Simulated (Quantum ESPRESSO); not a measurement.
LaBi under changes of volume

One of the cells (35.368 Å³/atom); the others are scaled copies at fixed shape and fractional positions:

```
CELL_PARAMETERS angstrom
0.00000 3.28250 3.28250
3.28250 0.00000 3.28250
3.28250 3.28250 0.00000
ATOMIC_POSITIONS crystal
Bi 0.50000 0.50000 0.50000
La 0.00000 0.00000 0.00000
```

```yaml
Program: Quantum ESPRESSO 7.5
Functional: PBEsol
Potentials_or_basis: PseudoDojo 0.4.1 SR PBEsol standard
Cutoff: 1497 eV
Density_cutoff: 5987 eV
k_mesh: 7 × 7 × 7
Occupations: fermi-dirac, width 0.05 eV
Spin: no spin polarisation
```

```csv
volume (Å³/atom),energy over the lowest point (meV/atom),pressure (GPa)
33.246,?,?
33.954,8.15,2.1
34.661,1.50,0.9
35.368,0.00,-0.2
36.076,3.13,-1.2
36.783,10.41,-2.1
37.490,21.40,-2.9
```

What does the run at 33.246 Å³/atom give?

Energy over the lowest point 20.53 meV/atom; pressure 3.5 GPa.

Worked out: A Birch-Murnaghan fit of order 3 (a polynomial in V^(-2/3)) to the other rows has its minimum at 35.23 Å³/atom with B0 = V·E''(V) = 53 GPa and B' = 4.4. It gives 20.58 meV/atom at 33.246 Å³/atom, against the run's 20.53, and -dE/dV = 3.5 GPa, against 3.5.

Energies are extrapolated to zero smearing.

Timing: 7 timed runs behind this (PBEsol single point; inputs of 2 atoms) took 73 to 90 s of wall time each (median 83 s), on one thread of Intel Xeon Platinum 8259CL (Skylake/Cascade Lake). Launch command: `OMP_NUM_THREADS=1 pw.x -in pw.in > pw.out`. The hosts were shared, so the times are rough.
